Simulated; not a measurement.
# NiO2 (C2/m): equation of state

How stiff is NiO2 in PBE, and what volume does it want? The cell is scaled to several volumes.

All numbers are computed with an electronic-structure code; they aren't measurements. Logs are shortened: lines on timing, memory, paths and dates and some standing lists are left out, and cuts for length are marked.

## Step 1: The structure

It takes space group C2/m (No. 12, monoclinic). The conventional cell has a = 4.875 Å, b = 2.814 Å, c = 4.802 Å, α = 90.00°, β = 109.55°, γ = 90.00°. Ni (site symmetry 2/m) is surrounded by 6 O at 1.92 to 1.95 Å. O (site symmetry m) has 3 Ni at 1.92 to 1.95 Å as nearest neighbours.

## Step 2: Single point, PBE, collinear spin, ferromagnetic start, 9.73 Å³/atom (volume scaled by 0.94)

The input, input.yaml:

```yaml
crystal:
  lattice:
    - [2.3879370572, -1.3783266343, 0.0]
    - [2.3879370572, 1.3783266343, 0.0]
    - [-1.5745105776, 0.0, 4.4329266379]
  atoms:
    - { symbol: Ni, position: [0.0, 0.0, 0.0], spin: 1.0 }
    - { symbol: O, position: [0.262, 0.262, 0.769] }
    - { symbol: O, position: [0.738, 0.738, 0.231] }
hamiltonian:
  xc: pbe
  pseudopotentials: { kind: paw }
magnetization:
  spin_polarized: true
kpoints:
  mp_grid: { grid: [11, 11, 6] }
scf:
  occupations: { method: fermi_dirac, width: 0.05 }
output:
  forces: true
  stress: true
  eigenvalues: true
```

Potentials or basis: built-in PAW.

The run is started by

```bash
$ dft run input.yaml --threads 2 --pin off --max-ram 5120MiB --backend cpu --events-out ev --progress --plain --runs-dir out
```

Log:

```text
Warning: RAYON_NUM_THREADS=2 ignored (pool sized by the plan → 2); use --threads N
Engine: dft, x86_64-unknown-linux-gnu
Pseudopotentials: kind: paw
Pseudopotential: Ni, paw, valence charge 18, recommended cutoff 420 eV (normal), Ni.paw
Pseudopotential: O, paw, valence charge 6, recommended cutoff 420 eV (normal), O.paw
Functional definition: PBE
  parameter kappa = 0.804
  parameter beta = 0.06672455060314922
  exchange = pbe_x(kappa = kappa, mu = beta*pi^2/3)
  correlation = pbe_c(beta = beta)
Crystal: 3 atoms, lattice volume = 29.181 Å³
Basis set: ecut = 420 eV, 555 PW (Γ), exchange–correlation on 40×40×64 points (8 copies of the dense FFT grid, shifted against one another)
Bands: 20, of which v1, the nominal top of the filled ones, is band 15 counted from 1 (14 counted from 0)
Symmetry: 4 space group operations
Space group: C2/m (ITA 12), of the structure as read, at distance tolerance 3.1e-5 Å
Magnetic group: BNS 12.58 (UNI 65), of the structure as read, at distance tolerance 3.1e-5 Å
k-points: 204 of 726
Non-local potential: Ni, projectors of the file, l = 0: 3, l = 1: 2, l = 2: 3, l = 3: 1
Non-local potential: O, projectors of the file, l = 0: 2, l = 1: 2, l = 2: 1
PAW form: soft (Blöchl's): semilocal exchange-correlation on the pseudo side does not see the compensation charge
PAW one-centre angular grid: Ni, 590 points (default); XC on 64 Gauss nodes
PAW one-centre angular grid: O, 110 points (default); XC on 64 Gauss nodes
Initial density: superposition of atomic densities (chi_scale 0.1, normalization cell, long waves kept (reshape's long-wave potential 0.18 eV rms))
Starting moments: Σ|m| = 1 μB on 1 of 3 sites
Initial wavefunctions: pseudopotential atomic-orbital guess
Functional: x = pbe(κ = 0.804, μ = 0.2195149727645171), c = pbe(β = 0.06672455060314922)
SCF iter   1: F=—  HF=-6970.913373 eV  |F-HF|=—  |Δ(HF+E_count)|=         —  Δρ=1.78e-1 (↑5.49e-2 ↓1.78e-1)  dr2=1.05e1  dr2_m=1.81e0  M=0.000 μB ∫|m|=0.111 μB  β_m=0.30  ethr=3.10e-3  ⟨swp⟩=5.5  Hψ=34922  notcnv=0
Mixer restart at iter 1: flushing history
preconditioner: auto → none  [insulator: Δε(μ)=0.525 eV  Ē_g=14.331 eV  σ=0.050 eV  W_gap=0.98  n_scr=8 (ndim 8)  ℏωp=32.2 eV  f_vac=0.048  D(μ)=0.00/eV (n_scr^D=0)  ε∞_Penn≈6.1]
SCF iter   2: F=—  HF=-6972.908206 eV  |F-HF|=—  |Δ(HF+E_count)|=    1.99e0  Δρ=1.41e-1 (↑1.41e-1 ↓5.83e-2)  dr2=5.09e0  dr2_m=9.42e-1  M=0.000 μB ∫|m|=0.080 μB  β_m=0.26  ethr=3.10e-3  ⟨swp⟩=3.4  Hψ=21876  notcnv=0  defer=47
SCF iter   3: F=—  HF=-6971.315568 eV  |F-HF|=—  |Δ(HF+E_count)|=    1.59e0  Δρ=6.54e-2 (↑5.00e-2 ↓6.54e-2)  dr2=3.54e-1  dr2_m=6.69e-1  M=0.000 μB ∫|m|=0.082 μB  β_m=0.23  ethr=3.10e-3  ⟨swp⟩=3.5  Hψ=19403  notcnv=0  defer=4
SCF iter   4: F=—  HF=-6971.485160 eV  |F-HF|=—  |Δ(HF+E_count)|=   1.70e-1  Δρ=3.50e-2 (↑2.94e-2 ↓3.50e-2)  dr2=7.80e-2  dr2_m=2.17e-1  M=0.000 μB ∫|m|=0.057 μB  β_m=0.40  ethr=1.18e-3  ⟨swp⟩=2.1  Hψ=13108  notcnv=0  defer=25
SCF iter   5: F=—  HF=-6971.597215 eV  |F-HF|=—  |Δ(HF+E_count)|=   1.12e-1  Δρ=3.62e-3 (↑3.62e-3 ↓3.03e-3)  dr2=2.64e-4  dr2_m=2.76e-3  M=0.000 μB ∫|m|=0.019 μB  β_m=0.70  ethr=2.60e-4  ⟨swp⟩=3.1  Hψ=15281  notcnv=0  defer=25
SCF iter   6: F=—  HF=-6971.600435 eV  |F-HF|=—  |Δ(HF+E_count)|=   3.22e-3  Δρ=1.40e-3 (↑3.59e-4 ↓1.40e-3)  dr2=4.24e-4  dr2_m=1.17e-4  M=-0.000 μB ∫|m|=0.008 μB  β_m=0.81  ethr=8.79e-7  ⟨swp⟩=2.0  Hψ=16694  notcnv=0  defer=20
SCF iter   7: F=—  HF=-6971.600608 eV  |F-HF|=—  |Δ(HF+E_count)|=   1.74e-4  Δρ=4.70e-4 (↑2.08e-4 ↓4.70e-4)  dr2=8.51e-5  dr2_m=7.06e-6  M=-0.000 μB ∫|m|=0.002 μB  β_m=0.87  ethr=8.79e-7  ⟨swp⟩=2.3  Hψ=11452  notcnv=0  defer=20
SCF iter   8: F=—  HF=-6971.600565 eV  |F-HF|=—  |Δ(HF+E_count)|=   4.32e-5  Δρ=1.08e-4 (↑1.08e-4 ↓5.22e-5)  dr2=3.40e-6  dr2_m=7.85e-7  M=-0.000 μB ∫|m|=0.001 μB  β_m=0.89  ethr=2.84e-7  ⟨swp⟩=2.5  Hψ=11424  notcnv=0  defer=20
SCF iter   9: F=—  HF=-6971.600565 eV  |F-HF|=—  |Δ(HF+E_count)|=   1.60e-7  Δρ=5.48e-5 (↑5.48e-5 ↓2.40e-5)  dr2=1.71e-6  dr2_m=7.25e-8  M=-0.000 μB ∫|m|=0.000 μB  β_m=0.78  ethr=1.13e-8  ⟨swp⟩=2.0  Hψ=12005  notcnv=0  defer=20
SCF iter  10: F=—  HF=-6971.600565 eV  |F-HF|=—  |Δ(HF+E_count)|=   5.63e-8  Δρ=2.91e-5 (↑2.91e-5 ↓1.87e-5)  dr2=4.39e-7  dr2_m=1.34e-8  M=-0.000 μB ∫|m|=0.000 μB  β_m=0.78  ethr=5.70e-9  ⟨swp⟩=2.3  Hψ=11590  notcnv=0  defer=20
SCF iter  11: F=—  HF=-6971.600565 eV  |F-HF|=—  |Δ(HF+E_count)|=   2.62e-8  Δρ=1.08e-5 (↑9.17e-6 ↓1.08e-5)  dr2=8.23e-8  dr2_m=2.22e-10  M=-0.000 μB ∫|m|=0.000 μB  β_m=0.63  ethr=1.46e-9  ⟨swp⟩=2.2  Hψ=11993  notcnv=0  defer=20
SCF iter  12: F=—  HF=-6971.600565 eV  |F-HF|=—  |Δ(HF+E_count)|=   9.88e-9  Δρ=2.77e-6 (↑2.35e-6 ↓2.77e-6)  dr2=5.62e-9  dr2_m=3.02e-11  M=-0.000 μB ∫|m|=0.000 μB  β_m=0.81  ethr=2.74e-10  ⟨swp⟩=2.8  Hψ=25776  notcnv=0
SCF iter  13: F=-6971.600565 eV  HF=-6971.600565 eV  |F-HF|=3.26e-10  |Δ(HF+E_count)|=  5.58e-10  Δρ=6.35e-7 (↑5.80e-7 ↓6.35e-7)  dr2=3.33e-10  dr2_m=8.86e-13  M=-0.000 μB ∫|m|=0.000 μB  ethr=1.87e-11  ⟨swp⟩=2.8  Hψ=17111  notcnv=0
SCF 1 converged in 13 iterations: F = -6971.600565 eV  dr2 = 3.33e-10
WARN: the starting moments were not kept: the SCF closed with an absolute magnetisation of 1.1e-6 μB, where they sum to 1 μB in size (1 site). That is at most 0.1 of that sum. Measured as dr2_m measures the in/out step, that magnetisation stands 8.8e-13 eV from none, at or under the dr2_threshold of 1.0e-7 eV: it is no larger than a step whose dr2_m would equal this threshold. The system may hold no moment; this SCF shows only that its start led to no more than that. To try another start: raise the starting moments (crystal.atoms[].spin, magnetization.per_species, magnetization.initial_magnetization, or on a non-collinear deck that types none of these the spinor_matrix: blocks that start its atoms; where the total moment is fixed, keep their sum and leave initial_magnetization as it is; typed ones take the place of any that the run laid by itself, positive ones on a crystal's lanthanoids without a Hubbard term where scf.initial_density.shell_occupations: [] is typed) or, if the notice of its spin-set hold's release reads "site moments contracting" or "site moments show no strong build", lengthen the hold (scf.mixing.spin_hold: { on: { confirm: 4 } }). Each may lead to a state that holds a moment. A second SCF, from the converged charge density, with the starting moments and any scf.initial_density.shell_occupations laid on it anew, would have followed, and was not run: the deck does not ask for one (magnetization.retry_lost_moments is false, the default). To let it run, set magnetization.retry_lost_moments: true and run the deck again, where that key's refused combinations let it; where memory then withholds it, that run's warning says so.
SCF converged after 13 iterations
Magnetization: -0.0000 μB (15.0000 up, 15.0000 down)
Absolute magnetization: 0.0000 μB (∫|ρ↑−ρ↓|, with the PAW one-centre terms)
Spin contamination: 0.0000 ħ² per cell (⟨S²⟩ above its minimum at these occupations)
Per-site moments (μB) at R_I (Å): [(4.0796976484016527e-7, 0.7767516706743904), (-2.6623151682840724e-7, 0.7767516706743904), (-2.6623151680603e-7, 0.7767516706743904)]
Free energy (F): -6971.600565 eV
Harris-Foulkes:  -6971.600565 eV  (|F-HF|=3.26e-10)
Internal energy: -6971.600558 eV  (E = F + TS)
E sigma→0 (E₀):  -6971.600562 eV
Entropy (-TS):   -0.000007 eV (-0.002 meV/atom)
Fermi energy:    8.829642 eV
--- Per-component energies (eV) ---
  E_band       = -468.971588
  E_kinetic    = 622.930644
  E_local      = -5612.455726  (includes V_loc(G=0)·N_el)
  E_nonlocal   = 722.558294
  E_hartree    = 2334.962042
  E_xc         = -230.915825
  E_vxc        = -295.741195  (∫ρ·V_xc dr)
  E_paw        = -1934.440402  (= ΣΔE_a)
  E_vpaw       = -576.191282  (= ΣTr[D̂ρ^β])
  E_aug_tail   = 0.004947  (compensation charges beyond the density's cutoff)
  E_ewald      = -2874.244532
  E_smearing   = -0.000007  (= −TS)
  E_closure    = 0.000000  (closes the sum)
  Σ components = -6971.600565   (vs F -6971.600565, Δ=0.00e0)
--- Forces (eV/Å), atoms counted from 1 ---
  atom   1  Ni     0.00000000     0.00000000     0.00000000
  atom   2  O     -0.26633018    -0.00000000     1.12089567
  atom   3  O      0.26633018     0.00000000    -1.12089567
  max |Σ_I F_I| component: 5.55e-17 eV/Å
--- Stress (GPa, compression-positive) ---
        3.658172      -0.000000       2.895687
       -0.000000       5.994192       0.000000
        2.895687       0.000000      -6.720748
  P = ⅓ Tr σ = 0.9772 GPa (9.772 kbar)
--- Band table (eV; the first three rows and the last of 408) ---
  k-point 0 ↑: bands = ["-95.7913", "-56.1850", "-56.1516", "-56.0513", "-11.1068", "-8.8730", "2.2510", "3.2965", "3.3788", "6.2681", "6.3139", "7.4906", "7.5595", "7.7094", "7.9038", "10.3869", "10.5126", "16.2438", "19.6430", "24.5152"]
  k-point 1 ↑: bands = ["-95.7913", "-56.1850", "-56.1517", "-56.0513", "-11.0512", "-8.9659", "2.4752", "3.3047", "3.3850", "6.2689", "6.3148", "7.2407", "7.4600", "7.5370", "8.0403", "10.4003", "10.5326", "16.5986", "19.6047", "24.4461"]
  k-point 2 ↑: bands = ["-95.7913", "-56.1850", "-56.1517", "-56.0513", "-10.9247", "-9.1654", "3.0150", "3.3213", "3.3981", "6.2707", "6.3168", "6.4622", "7.3995", "7.4911", "8.0862", "10.4268", "10.5715", "17.4328", "19.3750", "24.3401"]
  k-point 203 ↓: bands = ["-95.7857", "-56.2075", "-56.2020", "-56.0428", "-9.2235", "-9.0492", "2.2078", "3.3128", "4.1030", "4.2057", "5.6477", "6.0787", "6.8513", "7.0019", "7.6022", "9.7956", "10.2135", "21.3670", "22.0267", "23.5811"]
```

Wall time 14 s (2 threads of Intel Xeon at 2.70GHz, shared host); peak memory 0.49 GiB.

Results:

| Item | Value |
| --- | --- |
| Free energy | -6971.6006 eV |
| Pressure | 1.0 GPa |
| Largest force | 1.152 eV/Å |
| Band gap on the k mesh | 0.81 eV, indirect (least direct gap 0.97 eV) |
| Net moment | 0.00 μB per cell |
| Absolute moment | 0.00 μB per cell |

Caveat: odd divisions of the mesh miss points on the zone boundary, where band edges often lie, so the gap on the mesh can be too wide; the pressure holds a Pulay correction of +0.9 GPa for the finite cutoff; forces of over 1 eV/Å show positions far from the minimum, so gaps and moduli don't describe the material at rest; the starting moments weren't kept.

## Step 3: Single point, PBE, collinear spin, ferromagnetic start, 9.93 Å³/atom (volume scaled by 0.96)

Changes to input.yaml since step 2:

```diff
@@ -2,5 +2,5 @@
   lattice:
-    - [2.3879370572, -1.3783266343, 0.0]
-    - [2.3879370572, 1.3783266343, 0.0]
-    - [-1.5745105776, 0.0, 4.4329266379]
+    - [2.4047540694, -1.3880334797, 0.0]
+    - [2.4047540694, 1.3880334797, 0.0]
+    - [-1.5855990456, 0.0, 4.4641454596]
   atoms:
```

Potentials or basis: built-in PAW.

The run is started by

```bash
$ dft run input.yaml --threads 2 --pin off --max-ram 5120MiB --backend cpu --events-out ev --progress --plain --runs-dir out
```

Run time: 13 s. Hardware: 2 threads of Intel Xeon at 2.70GHz, shared host; peak memory 0.49 GiB.

The run converged. Its results:

- Free energy: -6971.5962 eV
- Pressure: -3.1 GPa
- Largest force: 1.374 eV/Å
- Band gap on the k mesh: 0.79 eV, indirect (least direct gap 0.94 eV)
- Net moment: 0.00 μB per cell
- Absolute moment: 0.00 μB per cell

Caveat: odd divisions of the mesh miss points on the zone boundary, where band edges often lie, so the gap on the mesh can be too wide; the pressure holds a Pulay correction of +0.9 GPa for the finite cutoff; forces of over 1 eV/Å show positions far from the minimum, so gaps and moduli don't describe the material at rest; the starting moments weren't kept.

## Step 4: Single point, PBE, collinear spin, ferromagnetic start, 10.14 Å³/atom (volume scaled by 0.98)

Changes to input.yaml since step 3:

```diff
@@ -2,5 +2,5 @@
   lattice:
-    - [2.4047540694, -1.3880334797, 0.0]
-    - [2.4047540694, 1.3880334797, 0.0]
-    - [-1.5855990456, 0.0, 4.4641454596]
+    - [2.4213391044, -1.3976064269, 0.0]
+    - [2.4213391044, 1.3976064269, 0.0]
+    - [-1.596534557, 0.0, 4.4949336426]
   atoms:
```

The run is started by

```bash
$ dft run input.yaml --threads 2 --pin off --max-ram 5120MiB --backend cpu --events-out ev --progress --plain --runs-dir out
```

Run time: 12 s. Hardware: 2 threads of Intel Xeon at 2.70GHz, shared host; peak memory 0.49 GiB.

Results (log left out):

```yaml
Free_energy: -6971.5769 eV
Pressure: -6.8 GPa
Largest_force: 1.578 eV/Å
Band_gap_on_the_k_mesh: 0.77 eV, indirect (least direct gap 0.92 eV)
Net_moment: 0.00 μB per cell
Absolute_moment: 0.00 μB per cell
```

Caveat: odd divisions of the mesh miss points on the zone boundary, where band edges often lie, so the gap on the mesh can be too wide; the pressure holds a Pulay correction of +0.9 GPa for the finite cutoff; forces of over 1 eV/Å show positions far from the minimum, so gaps and moduli don't describe the material at rest; the starting moments weren't kept.

## Step 5: Single point, PBE, collinear spin, ferromagnetic start, 10.35 Å³/atom

Changes to input.yaml since step 4:

```diff
@@ -2,5 +2,5 @@
   lattice:
-    - [2.4213391044, -1.3976064269, 0.0]
-    - [2.4213391044, 1.3976064269, 0.0]
-    - [-1.596534557, 0.0, 4.4949336426]
+    - [2.4377, -1.40705, 0.0]
+    - [2.4377, 1.40705, 0.0]
+    - [-1.6073222799, 0.0, 4.5253057372]
   atoms:
```

The run is started by

```bash
$ dft run input.yaml --threads 2 --pin off --max-ram 5120MiB --backend cpu --events-out ev --progress --plain --runs-dir out
```

Wall time 17 s (2 threads of Intel Xeon at 2.70GHz, shared host); peak memory 0.5 GiB.

Results (log left out):

```
Free energy            : -6971.5444 eV
Pressure               : -10.0 GPa
Largest force          : 1.766 eV/Å
Band gap on the k mesh : 0.75 eV, indirect (least direct gap 0.89 eV)
Net moment             : 0.00 μB per cell
Absolute moment        : 0.00 μB per cell
```

Caveat: odd divisions of the mesh miss points on the zone boundary, where band edges often lie, so the gap on the mesh can be too wide; the pressure holds a Pulay correction of +0.9 GPa for the finite cutoff; forces of over 1 eV/Å show positions far from the minimum, so gaps and moduli don't describe the material at rest; the starting moments weren't kept.

## Step 6: Single point, PBE, collinear spin, ferromagnetic start, 10.55 Å³/atom (volume scaled by 1.02)

Changes to input.yaml since step 5:

```diff
@@ -2,5 +2,5 @@
   lattice:
-    - [2.4377, -1.40705, 0.0]
-    - [2.4377, 1.40705, 0.0]
-    - [-1.6073222799, 0.0, 4.5253057372]
+    - [2.4538441791, -1.4163684835, 0.0]
+    - [2.4538441791, 1.4163684835, 0.0]
+    - [-1.6179671085, 0.0, 4.5552755228]
   atoms:
```

Potentials or basis: built-in PAW.

The run is started by

```bash
$ dft run input.yaml --threads 2 --pin off --max-ram 5120MiB --backend cpu --events-out ev --progress --plain --runs-dir out
```

It took 15 s on 2 threads of Intel Xeon at 2.70GHz, shared host; peak memory 0.5 GiB.

The run converged. Its results:

```yaml
Free_energy: -6971.4999 eV
Pressure: -12.9 GPa
Largest_force: 1.938 eV/Å
Band_gap_on_the_k_mesh: 0.73 eV, indirect (least direct gap 0.87 eV)
Net_moment: 0.00 μB per cell
Absolute_moment: 0.00 μB per cell
```

Caveat: odd divisions of the mesh miss points on the zone boundary, where band edges often lie, so the gap on the mesh can be too wide; the pressure holds a Pulay correction of +0.8 GPa for the finite cutoff; forces of over 1 eV/Å show positions far from the minimum, so gaps and moduli don't describe the material at rest; the starting moments weren't kept.

## Step 7: Single point, PBE, collinear spin, ferromagnetic start, 10.76 Å³/atom (volume scaled by 1.04)

Changes to input.yaml since step 6:

```diff
@@ -2,5 +2,5 @@
   lattice:
-    - [2.4538441791, -1.4163684835, 0.0]
-    - [2.4538441791, 1.4163684835, 0.0]
-    - [-1.6179671085, 0.0, 4.5552755228]
+    - [2.4697786787, -1.4255659391, 0.0]
+    - [2.4697786787, 1.4255659391, 0.0]
+    - [-1.6284736829, 0.0, 4.5848560628]
   atoms:
```

The run is started by

```bash
$ dft run input.yaml --threads 2 --pin off --max-ram 5120MiB --backend cpu --events-out ev --progress --plain --runs-dir out
```

Run time: 15 s. Hardware: 2 threads of Intel Xeon at 2.70GHz, shared host; peak memory 0.51 GiB.

It converged, with:

- Free energy: -6971.4451 eV
- Pressure: -15.4 GPa
- Largest force: 2.095 eV/Å
- Band gap on the k mesh: 0.71 eV, indirect (least direct gap 0.85 eV)
- Net moment: 0.00 μB per cell
- Absolute moment: 0.00 μB per cell

Caveat: odd divisions of the mesh miss points on the zone boundary, where band edges often lie, so the gap on the mesh can be too wide; the pressure holds a Pulay correction of +0.8 GPa for the finite cutoff; forces of over 1 eV/Å show positions far from the minimum, so gaps and moduli don't describe the material at rest; the starting moments weren't kept.

## Step 8: Single point, PBE, collinear spin, ferromagnetic start, 10.97 Å³/atom (volume scaled by 1.06)

Changes to input.yaml since step 7:

```diff
@@ -2,5 +2,5 @@
   lattice:
-    - [2.4697786787, -1.4255659391, 0.0]
-    - [2.4697786787, 1.4255659391, 0.0]
-    - [-1.6284736829, 0.0, 4.5848560628]
+    - [2.4855101772, -1.4346462218, 0.0]
+    - [2.4855101772, 1.4346462218, 0.0]
+    - [-1.6388464064, 0.0, 4.614059755]
   atoms:
```

The run is started by

```bash
$ dft run input.yaml --threads 2 --pin off --max-ram 5120MiB --backend cpu --events-out ev --progress --plain --runs-dir out
```

It took 17 s on 2 threads of Intel Xeon at 2.70GHz, shared host; peak memory 0.51 GiB.

The run converged. Its results:

* Free energy: -6971.3810 eV
* Pressure: -17.7 GPa
* Largest force: 2.239 eV/Å
* Band gap on the k mesh: 0.70 eV, indirect (least direct gap 0.83 eV)
* Net moment: 0.00 μB per cell
* Absolute moment: 0.00 μB per cell

Caveat: odd divisions of the mesh miss points on the zone boundary, where band edges often lie, so the gap on the mesh can be too wide; the pressure holds a Pulay correction of +0.8 GPa for the finite cutoff; forces of over 1 eV/Å show positions far from the minimum, so gaps and moduli don't describe the material at rest; the starting moments weren't kept.

## Step 9: Equation of state, PBE, collinear spin, ferromagnetic start

Potentials or basis: built-in PAW.

This step only gathers the single runs of the series.

Results:

```
Equilibrium volume                        : 9.77 Å³/atom
Bulk modulus at fixed shape and positions : 199 GPa
Pressure derivative of the bulk modulus   : 4.6
```

Energy against volume, from the lowest point:
```tsv
volume (Å³/atom)	energy (meV/atom)
9.727	0.00
9.934	1.47
10.141	7.89
10.348	18.74
10.555	33.56
10.762	51.81
10.969	73.20
```

Caveat: the cell was scaled at fixed shape and fractional positions, which overstates the stiffness of a crystal with free parameters, most of all of layers and chains.
